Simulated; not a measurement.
Structure: LaCl3 (P6_3/m) from a database structure, at its r2SCAN minimum. The symmetry is P6_3/m (No. 176, hexagonal); conventional cell a = 7.552 Å, c = 4.376 Å, 27.02 Å³ an atom. Around La lie 9 Cl at 2.96–2.98 Å; around Cl lie 3 La at 2.96–2.98 Å.

```cif
data_structure
_symmetry_space_group_name_H-M 'P6_3/m'
_symmetry_Int_Tables_number 176
_cell_length_a 7.5523
_cell_length_b 7.5523
_cell_length_c 4.3759
_cell_angle_alpha 90.000
_cell_angle_beta 90.000
_cell_angle_gamma 120.000
_cell_volume 216.15
loop_
_atom_site_label
_atom_site_type_symbol
_atom_site_symmetry_multiplicity
_atom_site_Wyckoff_symbol
_atom_site_fract_x
_atom_site_fract_y
_atom_site_fract_z
_atom_site_occupancy
La1 La 2 c 0.66667 0.33333 0.75000 1
Cl1 Cl 6 h 0.61020 0.69655 0.75000 1
```

5 runs of the program on this cell differ in the functional (and in the settings that go with it). Levels are in eV from each run's valence top; v1 is the last filled band, c1 the first empty one.

Run A, mean stress -0.3 GPa (compression positive):
```
point     v4     v3     v2     v1    c1    c2
    Γ  -0.49  -0.11  -0.02  -0.02  5.76  6.20
    M  -0.63  -0.58  -0.32   0.00  5.98  6.21
    K  -0.74  -0.36  -0.17  -0.17  6.17  6.17
    A  -0.49  -0.49  -0.49  -0.49  6.44  6.44
    L  -0.48  -0.48  -0.29  -0.29  6.47  6.47
    H  -0.42  -0.42  -0.32  -0.32  6.51  6.51
```

Run B, mean stress +0.4 GPa (compression positive):
```
point     v4     v3     v2     v1    c1    c2
    Γ  -0.46  -0.10  -0.02  -0.02  3.81  3.81
    M  -0.60  -0.55  -0.30   0.00  3.82  3.83
    K  -0.70  -0.35  -0.16  -0.16  3.82  3.83
    A  -0.45  -0.45  -0.45  -0.45  3.73  3.73
    L  -0.44  -0.44  -0.28  -0.28  3.77  3.77
    H  -0.41  -0.41  -0.30  -0.30  3.77  3.77
```

Run C, mean stress -4.0 GPa (compression positive):
```
point     v4     v3     v2     v1    c1    c2
    Γ  -0.48  -0.10  -0.02  -0.02  3.69  3.70
    M  -0.61  -0.56  -0.31   0.00  3.71  3.72
    K  -0.71  -0.35  -0.16  -0.16  3.71  3.72
    A  -0.46  -0.46  -0.46  -0.46  3.61  3.61
    L  -0.45  -0.45  -0.28  -0.28  3.66  3.66
    H  -0.42  -0.42  -0.30  -0.30  3.67  3.67
```

Run D, mean stress +5.4 GPa (compression positive):
```
point     v4     v3     v2     v1     c1     c2
    Γ  -0.56  -0.11  -0.02  -0.02  13.04  13.62
    M  -0.72  -0.67  -0.39   0.00  13.40  13.68
    K  -0.86  -0.42  -0.21  -0.21  13.65  13.65
    A  -0.57  -0.57  -0.57  -0.57  14.56  14.56
    L  -0.56  -0.56  -0.33  -0.33  14.51  14.51
    H  -0.47  -0.47  -0.36  -0.36  14.56  14.56
```

Run E, mean stress 0.0 GPa (compression positive):
```
point     v4     v3     v2     v1    c1    c2
    Γ  -0.45  -0.12  -0.03  -0.03  4.39  4.43
    M  -0.62  -0.57  -0.31   0.00  4.42  4.42
    K  -0.72  -0.36  -0.16  -0.16  4.42  4.42
    A  -0.47  -0.47  -0.47  -0.47  4.34  4.34
    L  -0.45  -0.45  -0.29  -0.29  4.38  4.38
    H  -0.43  -0.43  -0.30  -0.30  4.38  4.38
```

**Question.** Match the runs to LDA, PBE, r2SCAN, HSE06, Hartree-Fock.

**Answer.** A is HSE06, B is PBE, C is LDA, D is Hartree-Fock, E is r2SCAN. In order of the gap: LDA 3.61, PBE 3.73, r2SCAN 4.34, HSE06 5.76, Hartree-Fock 13.04 eV.

Spin-unpolarised throughout; all numbers are computed.

The runs are scalar-relativistic, without spin-orbit coupling.

The stress of a hybrid is loosely converged in these runs.

The meshes of the hybrids are coarse, so their gaps aren't converged to the digits shown.

Run times: 7 timed runs behind this (inputs of 8 atoms) took 7.1 to 88 s of wall time each (median 25 s), on 2 threads of AMD EPYC 7R13 (Zen 3), plus one NVIDIA H100 GPU for 2 of the runs. Among them: LDA single point, 7.1 s on 2 threads; PBE band structure, 12 s on 2 threads; r2SCAN single point, 15 s on 2 threads; PBE relaxation, 25 s on 2 threads; HSE06 single point, 32 s on one NVIDIA H100 GPU, with 2 threads; r2SCAN relaxation, 47 s on 2 threads. The times give a sense of scale, and aren't a controlled comparison. The hosts were shared, and the program was a development build.
